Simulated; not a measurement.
Input and command of a plane-wave DFT calculation:

```yaml
crystal:
  lattice:
    - [4.275, 0.0, 0.0]
    - [0.0, 4.275, 0.0]
    - [0.0, 0.0, 7.668]
  atoms:
    - { symbol: K, position: [0.5, 0.0, 0.644] }
    - { symbol: K, position: [0.0, 0.5, 0.356] }
    - { symbol: Mn, position: [0.0, 0.0, 0.0] }
    - { symbol: Mn, position: [0.5, 0.5, 0.0] }
    - { symbol: P, position: [0.5, 0.0, 0.188] }
    - { symbol: P, position: [0.0, 0.5, 0.812] }
basis:
  ecutwfc: 420
kpoints:
  mp_grid: { grid: [8, 8, 6] }
hamiltonian:
  xc: pbe
scf:
  occupations: { method: gaussian, width: 0.1 }
  lower_state_search: "off"
output:
  forces: true
  stress: true
  eigenvalues: true
magnetization:
  spin_polarized: true
  initial_magnetization: 6.25
  spin_locking: { lock_magnetization: hard }
```

```bash
dft run input.yaml --threads 1 --pin off --max-ram 2560MiB --backend cpu --events-out ev --progress --plain --runs-dir out
```

Processor: Arm Neoverse V2, 1 thread, on a host shared with other jobs.

**Question.** Estimate time, memory and problem size.

**Answer.** About 59 s on 1 thread of Arm Neoverse V2 (shared host), peak memory 0.69 GiB. It solves 39 bands at 60 k points (the mesh reduced by the symmetry that the task leaves, which can be less than the crystal's) with about 2705 plane waves, in 13 SCF iterations.
